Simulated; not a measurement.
**Does relaxation matter for the field gradients of KAlH4?**

Start: an entry of the Crystallography Open Database (COD; perhaps a calculated or model structure), atoms as given.

Space group Pnma (No. 62); a = 8.8230, b = 5.8590, c = 7.3870 Å.

```csv
site,Wyckoff,site symmetry,x,y,z
K,4c,.m.,0.3280,0.7500,0.6650
Al,4c,.m.,0.0710,0.2500,0.6770
H9,4c,.m.,0.7170,0.2500,0.9560
H13,8d,1,0.5600,0.4740,0.6930
H21,4c,.m.,0.0870,0.7500,0.4360
```

One atom of each set is listed.

Method: Kohn–Sham DFT, PBE, plane waves and PAW, scalar-relativistic, 420 eV cutoff, Γ-centred 3×5×4 k-points, Fermi–Dirac smearing 0.02 eV.

The largest force at the start is 0.50 eV/Å. Relaxing the ions at fixed cell moves them by 0.174 Å at most (atom 14, H) and 0.115 Å rms.

```
site  moved (Å)   first shell before    first shell after  V_zz before (10²¹ V/m²)  η before
   K      0.045  10 H at 2.62–3.22 Å  10 H at 2.67–3.23 Å                    -0.76      0.15
  Al      0.035   4 H at 1.62–1.63 Å   4 H at 1.63–1.64 Å                    -0.79      0.11
  H9      0.073       1 Al at 1.62 Å       1 Al at 1.63 Å                     0.91      0.02
 H13      0.174       1 Al at 1.63 Å       1 Al at 1.64 Å                     0.90      0.06
 H21      0.105       1 Al at 1.62 Å       1 Al at 1.63 Å                     1.00      0.01
```

(1) How do the gradients change?

## Answers

(1) 

| site | V_zz after | η after | change of V_zz |
| --- | --- | --- | --- |
| K | 0.51 | 0.85 | – |
| Al | -0.48 | 0.62 | +0.31 |
| H9 | 0.88 | 0.04 | -0.03 |
| H13 | 0.84 | 0.03 | -0.06 |
| H21 | 0.99 | 0.00 | -0.01 |

The largest change of V_zz along a kept axis is on Al, from -0.79 to -0.48. In per cent, |V_zz| changes by -40 on Al, -7 to -2 on H (all sites that start above 0.5, bar those whose gradient vanishes or changes sign or whose main axis turns by over 40°). On Al V_xx and V_yy change places (or their axes turn by over 50°), so the two values of η hide a larger change. On K the largest principal value lies along another axis in the second run, so the two V_zz can't be compared directly.

Run times: of two timed runs behind this (inputs of 24 atoms), the shorter needed 32 s of wall time and the longer 85 s, on one thread of Arm Neoverse V1. Launch command: `dft run input.yaml --threads 1 --pin off --max-ram 2560MiB --backend cpu --events-out ev --progress --plain --runs-dir out`. The hosts were shared, so the times are rough. The program was a development build.
